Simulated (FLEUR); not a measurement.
## Sr3SnO: band structure with revPBE

The system is Sr3SnO.

```
CELL_PARAMETERS angstrom
5.12000 0.00000 0.00000
0.00000 5.12000 0.00000
0.00000 0.00000 5.12000
ATOMIC_POSITIONS crystal
Sn 0.00000 0.00000 0.00000
Sr 0.50000 0.50000 0.00000
Sr 0.50000 0.00000 0.50000
Sr 0.00000 0.50000 0.50000
O 0.50000 0.50000 0.50000
```

```yaml
Program: FLEUR MaX-R8.1 (patched build s14)
Task: band structure
Functional: revPBE
Potentials_or_basis: all-electron
Basis: FLAPW
Kmax: 3.8 1/bohr
k_mesh: 5 × 5 × 5
Occupations: fermi-dirac, width 0.05 eV
Spin: no spin polarisation
Gmax: 11.8 1/bohr
Muffin-tin_radii: Sn 2.66, Sr 2.47, O 2.01 bohr
lmax: Sn 11, Sr 10, O 8
Local_orbitals_a_species: Sn 5, Sr 5, O 3
Max_iterations: 60
Mixing_factor: 0.05
Mixer: Anderson
Mixer_history: 15
Density_convergence: 1e-05 me/bohr^3
```

```yaml
Band_gap_along_the_path: none (metal or under the smearing width)
Valence_electrons_inside_the_program's_atomic_spheres: Sn 20.35; Sr 7.83; O 6.14 (radii Sn 2.66, Sr 2.47, O 2.01 bohr)
```

Levels at the corners of the path, in eV from the Fermi level:
```
point  band 27  band 28  band 29  band 30  band 31  band 32
    Γ    -0.17    -0.17     0.05     0.05     0.05     0.62
    X    -2.92    -0.87    -0.87     1.11     1.15     2.29
    M    -2.02    -2.02    -1.18     1.65     2.27     2.27
    Γ    -0.17    -0.17     0.05     0.05     0.05     0.62
    R    -1.11    -1.11    -1.11     0.89     0.89     0.89
    X    -2.92    -0.87    -0.87     1.11     1.15     2.29
    M    -2.02    -2.02    -1.18     1.65     2.27     2.27
    R    -1.11    -1.11    -1.11     0.89     0.89     0.89
```

Core levels (eV from the Fermi level):
```
atom                                                                                                                             levels
1 Sn  1s1/2 -28991.5, 2s1/2 -4371.0, 2p1/2 -4082.1, 2p3/2 -3851.5, 3s1/2 -839.3, 3p1/2 -722.1, 3p3/2 -679.9, 3d3/2 -472.9, 3d5/2 -464.2
2 Sr  1s1/2 -15926.8, 2s1/2 -2151.8, 2p1/2 -1957.5, 2p3/2 -1889.1, 3s1/2 -328.6, 3p1/2 -258.0, 3p3/2 -247.5, 3d3/2 -123.9, 3d5/2 -122.0
3 Sr  1s1/2 -15926.8, 2s1/2 -2151.8, 2p1/2 -1957.5, 2p3/2 -1889.1, 3s1/2 -328.6, 3p1/2 -258.0, 3p3/2 -247.5, 3d3/2 -123.9, 3d5/2 -122.0
4 Sr  1s1/2 -15926.8, 2s1/2 -2151.8, 2p1/2 -1957.5, 2p3/2 -1889.1, 3s1/2 -328.6, 3p1/2 -258.0, 3p3/2 -247.5, 3d3/2 -123.9, 3d5/2 -122.0
 5 O                                                                                                                       1s1/2 -506.7
```

Run time: 72 s on 1 thread of Intel(R) Xeon(R) 6975P-C (Granite Rapids), on a shared host, peak memory 0.08 GiB.

Caveat: spin-orbit coupling is left out, which moves the levels of the heavy elements.
